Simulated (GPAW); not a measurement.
Runs of GPAW 26.7.0 on Cu. All rows change the cell; the cell of one of them follows. The typed cell holds 1 atom: a = 2.479 Å, b = 2.477 Å, c = 2.450 Å, α = 108.63°, β = 107.81°, γ = 112.70°. This isn't the form of Cu at room conditions, which is fcc.

```tsv
task	level	potentials or basis	cell	k mesh	cutoff (eV)	maxiter	optimizer	fmax	max steps	eta	mesh quality	gap on the mesh (eV)	pressure (GPa)	relaxed volume (Å³/atom)
relaxation of cell and atoms	LDA	the program's PAW data sets (release 1.2.1) made for this functional, pw	relaxed from: cell sheared at random, sigma 0.01, atoms nudged by 0.01 Å	8 × 8 × 8	600	150	LBFGS	0.02 eV/Å	100	-	coarse	none	0.0	(a)
optical spectrum	LDA	the program's PAW data sets (release 1.2.1) made for this functional, pw	cell sheared at random, sigma 0.01, atoms nudged by 0.01 Å	11 × 11 × 10	500	150	-	-	-	0.1 eV	not flagged	none	-	-
relaxation of cell and atoms	PBEsol+D3(BJ)	PAW data sets generated in the run's folder for this functional, pw	relaxed from: cell sheared at random, sigma 0.01, atoms nudged by 0.01 Å	8 × 8 × 8	600	150	BFGS	0.02 eV/Å	40	-	coarse	none	0.0	11.00
single point	PBE	GPAW PAW data sets (gpaw-data 1.2.1), pw	cell sheared at random, sigma 0.01, atoms nudged by 0.01 Å	11 × 11 × 10	500	120	-	-	-	-	not flagged	none	7.8	-
```

Alike in all rows: no spin polarisation; smearing fermi-dirac 0.05 eV.

Fill in the values left out.

(a) 11.03.

Caveats: some runs use coarse meshes; with this Cu data set, volumes or pressures lay over 1.5 % or 2 GPa off other programs in two to four cells of ten (some runs); the real-space grid changes only in steps as the cell moves (some runs); the intraband term hangs on this k mesh (some runs); the long-wavelength limit can be off by several per cent where d states take part (some runs); independent-particle spectra lack excitons (some runs); pairwise dispersion overbinds metals, which lowers pressure and volume (some runs); the cutoff is short for stress and forces, so pressures can be off by a GPa or more (some runs).

A gap of «none» marks a metal or a gap under the smearing width.

Run times: 4 timed runs behind this needed 53 s to 5 min of wall time each, on one thread of various Arm Neoverse and Intel Xeon processors. Among them: PBE single point, 53 s; LDA cell relaxation, 2.3 min; PBEsol+D3(BJ) cell relaxation, 5 min. The times give a sense of scale, and aren't a controlled comparison. The hosts were shared with other jobs.
